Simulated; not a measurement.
The cell is COD entry 1522573, as deposited and not checked against the literature; nothing was relaxed.

Input and log of a run on La$_{3}$Tl: DFT, PBE, all-electron LAPW, scalar-relativistic.

```yaml
crystal:
  lattice:
    - [5.06, 0.0, 0.0]
    - [0.0, 5.06, 0.0]
    - [0.0, 0.0, 5.06]
  atoms:
    - { symbol: La, position: [0.0, 0.5, 0.5] }
    - { symbol: La, position: [0.5, 0.0, 0.5] }
    - { symbol: La, position: [0.5, 0.5, 0.0] }
    - { symbol: Tl, position: [0.0, 0.0, 0.0] }
kpoints:
  mp_grid: { grid: [8, 8, 8] }
  band_path:
    path:
      - [0.0, 0.0, 0.0]
      - [0.0, 0.5, 0.0]
      - [0.5, 0.5, 0.0]
      - [0.0, 0.0, 0.0]
      - [0.5, 0.5, 0.5]
      - [0.0, 0.5, 0.0]
      - [0.5, 0.5, 0.5]
      - [0.5, 0.5, 0.0]
    npoints: 8
scf:
  occupations: { method: fermi_dirac, width: 0.08 }
hamiltonian:
  xc: pbe
  pseudopotentials: { kind: all_electron, lapw: { basis_error: 0.0005 } }
output:
  forces: true
  stress: true
  eigenvalues: true
  populations: true
  dos: { projected: true, de: 0.2, e_range: [-14, 8] }
```

The log:

```
La: projections on atomic orbitals take those of the free atom 1s2 2s2 2p6 3s2 3p6 3d10 4s2 4p6 4d10 4f0 5s2 5p6 5d1 6s2, of charge +0.00 (hamiltonian.pseudopotentials.projection_atoms)
Tl: projections on atomic orbitals take those of the free atom 1s2 2s2 2p6 3s2 3p6 3d10 4s2 4p6 4d10 4f14 5s2 5p6 5d10 6s2 6p1, of charge +0.00 (hamiltonian.pseudopotentials.projection_atoms)
LAPW: plane waves up to 6.259 Å⁻¹, error target 5.0e-4 eV per atom; small_component_spin mean_spin; La in spheres of 1.739 Å, 29 of its electrons in bands, Dirac shells []; Tl in spheres of 1.839 Å, 35 of its electrons in bands, Dirac shells []
Engine: dft
Pseudopotentials: kind: all_electron
Pseudopotential: La, LAPW, valence charge 29, Koelling and Harmon's equation, gaussian nucleus
Pseudopotential: Tl, LAPW, valence charge 35, Koelling and Harmon's equation, gaussian nucleus
Functional definition: PBE
  parameter kappa = 0.804
  parameter beta = 0.06672455060314922
  exchange = pbe_x(kappa = kappa, mu = beta*pi^2/3)
  correlation = pbe_c(beta = beta)
Crystal: 4 atoms, lattice volume = 129.554 Å³
Basis set: ecut = 149.24463525803378 eV, 515 PW (Γ), exchange–correlation at level 2
Bands: 74, of which v1, the nominal top of the filled ones, is band 61 counted from 1 (60 counted from 0)
Symmetry: 48 space group operations
Space group: Pm-3m (ITA 221), of the structure as read, at distance tolerance 5.1e-5 Å
k-points: 35 of 512
Non-local potential: La, projectors of the file, none
Non-local potential: Tl, projectors of the file, none
Initial density: superposition of atomic densities (chi_scale 0.1, normalization cell, long waves kept (reshape's long-wave potential 0.00 eV rms))
Initial wavefunctions: plane waves of lowest kinetic energy (no species holds an atomic orbital)
Functional: x = pbe(κ = 0.804, μ = 0.2195149727645171), c = pbe(β = 0.06672455060314922)
iter 1 solved again at ethr=5.61e-4 eV; its pass at ethr=1.00e-1 eV (dr2=6.84e-1 eV) is discarded
SCF iter   1: F=—  HF=-1244102.221408 eV  |F-HF|=—  |Δ(HF+E_count)|=         —  Δρ=1.06e-2  dr2=6.84e-1  ethr=5.61e-4  ⟨swp⟩=2.8  Hψ=16167  notcnv=0
preconditioner: auto → Kerker (q_TF=auto, 2.701 Å⁻¹)  [metal: Δε(μ)=0.013 eV  Ē_g=11.700 eV  σ=0.080 eV  W_gap=0.04  n_scr=32 (ndim 8)  ℏωp=20.6 eV  f_vac=0.000  D(μ)=6.14/eV (n_scr^D=56)]
SCF iter   2: F=—  HF=-1244101.899551 eV  |F-HF|=—  |Δ(HF+E_count)|=   3.22e-1  Δρ=5.77e-3  dr2=1.23e-1  ethr=5.61e-4  ⟨swp⟩=2.9  Hψ=8649  notcnv=0
SCF iter   3: F=—  HF=-1244101.870380 eV  |F-HF|=—  |Δ(HF+E_count)|=   2.92e-2  Δρ=4.44e-3  dr2=7.96e-2  ethr=1.01e-4  ⟨swp⟩=2.0  Hψ=8310  notcnv=0
SCF iter   4: F=—  HF=-1244101.862322 eV  |F-HF|=—  |Δ(HF+E_count)|=         —  Δρ=2.52e-3  dr2=2.35e-2  ethr=6.52e-5  ⟨swp⟩=2.5  Hψ=7867  notcnv=0
the basis was enlarged: its passes take 430.1 KiB over the memory plan, 1 of 1 planned eigensolver slots
SCF iter   5: F=—  HF=-1244101.854890 eV  |F-HF|=—  |Δ(HF+E_count)|=   7.43e-3  Δρ=8.86e-4  dr2=3.07e-3  ethr=1.93e-5  ⟨swp⟩=2.9  Hψ=8486  notcnv=0
iter 6 solved again at ethr=1.53e-7 eV; its pass at ethr=2.52e-6 eV (dr2=1.86e-4 eV) is discarded
SCF iter   6: F=—  HF=-1244101.854455 eV  |F-HF|=—  |Δ(HF+E_count)|=   4.35e-4  Δρ=2.47e-4  dr2=1.86e-4  ethr=1.53e-7  ⟨swp⟩=2.1  Hψ=13831  notcnv=0
SCF iter   7: F=—  HF=-1244101.854382 eV  |F-HF|=—  |Δ(HF+E_count)|=   7.32e-5  Δρ=1.34e-4  dr2=6.78e-5  ethr=1.52e-7  ⟨swp⟩=3.0  Hψ=8529  notcnv=0
SCF iter   8: F=—  HF=-1244101.854388 eV  |F-HF|=—  |Δ(HF+E_count)|=   6.48e-6  Δρ=9.90e-5  dr2=5.70e-5  ethr=5.56e-8  ⟨swp⟩=2.2  Hψ=8446  notcnv=0
SCF iter   9: F=—  HF=-1244101.854372 eV  |F-HF|=—  |Δ(HF+E_count)|=   1.59e-5  Δρ=3.15e-5  dr2=3.88e-6  ethr=4.67e-8  ⟨swp⟩=2.3  Hψ=8449  notcnv=0
SCF iter  10: F=—  HF=-1244101.854372 eV  |F-HF|=—  |Δ(HF+E_count)|=   2.10e-7  Δρ=1.82e-5  dr2=8.74e-7  ethr=3.18e-9  ⟨swp⟩=2.1  Hψ=8440  notcnv=0
SCF iter  11: F=-1244101.854372 eV  HF=-1244101.854372 eV  |F-HF|=2.33e-10  |Δ(HF+E_count)|=   4.10e-8  Δρ=2.28e-6  dr2=7.69e-9  ethr=7.16e-10  ⟨swp⟩=3.0  Hψ=8610  notcnv=0
SCF 1 converged in 11 iterations: F = -1244101.854372 eV  dr2 = 7.69e-9
the search or the solves at the SCF's close seem to have found levels that the self-consistency loop had missed (the run counts 1). By its estimate they hold under 1e-12 electrons; where the run keeps them, the occupations were computed again with them
NSCF: frozen V_eff on 57 k-points
SCF converged after 11 iterations
Free energy (F): -1244101.854372 eV
Harris-Foulkes:  -1244101.854372 eV  (|F-HF|=2.33e-10)
Internal energy: -1244101.731818 eV  (E = F + TS)
E sigma→0 (E₀):  -1244101.793095 eV
Entropy (-TS):   -0.122554 eV (-30.639 meV/atom)
Fermi energy:    15.612673 eV
--- Per-component energies (eV) ---
  E_band       = -8879.109322
  E_kinetic    = 1373028.967785
  E_xc         = -27010.610648
  E_electrostatic = -2590120.088955  (all electrons and nuclei)
  E_smearing   = -0.122554  (= −TS)
  E_closure    = 0.000000  (closes the sum)
  E_atoms      = -1244084.071120  (free atoms, spherical and without spin; not in F)
  Σ components = -1244101.854372   (vs F -1244101.854372, Δ=0.00e0)
  Basis errors (estimates in eV, not in F): energy 1.1e-4 per atom: plane waves 8.7e-5 (4.6e-5 summed), levels above the bands 1.0e-12, relativity 5.9e-9, radial functions 1.9e-5, core shells 4.6e-10; eigenvalues (radial functions only) 3.6e-7; not estimated: angular momenta, meshes, grids; target (lapw.basis_error) 5.0e-4; muffin-tin radii La 1.739 Å, Tl 1.839 Å
--- Forces (eV/Å), atoms counted from 1 ---
  atom   1  La     0.00000000     0.00000000     0.00000000
  atom   2  La    -0.00000000     0.00000000     0.00000000
  atom   3  La    -0.00000000     0.00000000    -0.00000000
  atom   4  Tl     0.00000000    -0.00000000    -0.00000000
  max |Σ_I F_I| component: 5.09e-31 eV/Å
--- Stress (GPa, compression-positive) ---
        0.648979       0.000000      -0.000000
        0.000000       0.648979       0.000000
       -0.000000       0.000000       0.648979
  P = ⅓ Tr σ = 0.6490 GPa (6.490 kbar)
--- Band table (eV; the first three rows and the last of 35) ---
  k-point 0: bands = ["-243.9238", "-243.9238", "-243.9238", "-177.5091", "-177.5091", "-177.5091", "-177.5033", "-177.5033", "-177.5033", "-177.5033", "-177.5033", "-177.5033", "-110.5977", "-93.9217", "-93.9206", "-93.9206", "-93.9206", "-93.9197", "-93.9197", "-93.9197", "-81.4939", "-81.4938", "-81.4938", "-81.4920", "-81.4920", "-81.4918", "-81.4885", "-81.4885", "-81.4885", "-81.4882", "-81.4882", "-81.4882", "-81.4827", "-81.4827", "-81.4827", "-55.8092", "-55.8092", "-55.8092", "-17.2581", "-16.9312", "-16.9312", "-1.5185", "-1.5185", "-1.5185", "-0.6562", "-0.6562", "-0.6562", "-0.1998", "-0.1998", "-0.1998", "4.6509", "4.6509", "4.6509", "4.6604", "4.6604", "8.7800", "12.9569", "14.7942", "14.7942", "14.7942", "14.8383", "14.8383", "16.4449", "16.4449", "16.4449", "17.0147", "17.4027", "17.4027", "17.4027", "17.4576", "17.4576", "17.4576", "17.6500", "17.6500"]
  k-point 1: bands = ["-243.9238", "-243.9238", "-243.9238", "-177.5091", "-177.5091", "-177.5091", "-177.5033", "-177.5033", "-177.5033", "-177.5033", "-177.5033", "-177.5033", "-110.5977", "-93.9217", "-93.9206", "-93.9206", "-93.9206", "-93.9197", "-93.9197", "-93.9197", "-81.4939", "-81.4938", "-81.4938", "-81.4920", "-81.4919", "-81.4918", "-81.4885", "-81.4884", "-81.4884", "-81.4882", "-81.4882", "-81.4882", "-81.4827", "-81.4827", "-81.4827", "-55.8092", "-55.8092", "-55.8092", "-17.2473", "-16.9424", "-16.9310", "-1.4926", "-1.4926", "-1.4802", "-0.6695", "-0.6695", "-0.6652", "-0.2651", "-0.2222", "-0.2222", "4.6513", "4.6594", "4.6594", "4.6655", "4.6672", "8.8853", "13.1065", "14.6533", "14.8218", "14.8412", "14.8412", "14.9835", "16.2702", "16.3886", "16.3886", "16.9807", "17.3535", "17.4076", "17.4076", "17.4532", "17.4537", "17.4537", "17.6294", "17.6395"]
  k-point 2: bands = ["-243.9238", "-243.9238", "-243.9238", "-177.5091", "-177.5091", "-177.5091", "-177.5033", "-177.5033", "-177.5033", "-177.5033", "-177.5033", "-177.5033", "-110.5977", "-93.9217", "-93.9206", "-93.9206", "-93.9206", "-93.9197", "-93.9197", "-93.9197", "-81.4939", "-81.4938", "-81.4938", "-81.4920", "-81.4919", "-81.4919", "-81.4885", "-81.4884", "-81.4884", "-81.4882", "-81.4882", "-81.4882", "-81.4827", "-81.4827", "-81.4827", "-55.8092", "-55.8092", "-55.8092", "-17.2172", "-16.9737", "-16.9305", "-1.4224", "-1.4224", "-1.3676", "-0.7113", "-0.7113", "-0.6868", "-0.4415", "-0.2743", "-0.2743", "4.6522", "4.6777", "4.6800", "4.6800", "4.6835", "9.1645", "13.5034", "14.0753", "14.8936", "14.9100", "14.9100", "15.3925", "16.2755", "16.3716", "16.3716", "16.8880", "17.1934", "17.3867", "17.3867", "17.4250", "17.4644", "17.4644", "17.5723", "17.6171"]
  k-point 34: bands = ["-243.9238", "-243.9238", "-243.9238", "-177.5091", "-177.5091", "-177.5091", "-177.5033", "-177.5033", "-177.5033", "-177.5033", "-177.5033", "-177.5033", "-110.5977", "-93.9217", "-93.9206", "-93.9206", "-93.9206", "-93.9197", "-93.9197", "-93.9197", "-81.4938", "-81.4938", "-81.4938", "-81.4919", "-81.4919", "-81.4919", "-81.4883", "-81.4883", "-81.4883", "-81.4883", "-81.4883", "-81.4883", "-81.4827", "-81.4827", "-81.4827", "-55.8092", "-55.8092", "-55.8092", "-17.0379", "-17.0379", "-17.0379", "-1.9883", "-1.4155", "-1.4155", "-1.4155", "-0.2414", "-0.2414", "-0.2055", "-0.2055", "-0.2055", "4.6541", "4.6541", "4.6541", "4.7061", "4.7061", "9.1680", "14.5527", "14.5527", "14.5527", "15.9108", "15.9108", "15.9108", "16.8347", "16.9669", "16.9669", "16.9669", "17.1009", "17.1009", "17.1009", "17.3670", "17.3670", "17.5067", "17.5067", "17.5067"]
--- Löwdin populations: 4 sites ---
  site symbol       q [e]
     0     La     56.8150
     1     La     56.8150
     2     La     56.8150
     3     Tl     81.5184
  spilling = 0.000145 (of n_electrons = 252.000000)
```

Cost: the run behind this (4 atoms in its input) took 96 s (wall time) on one thread (processor not recorded). The program was a development build.
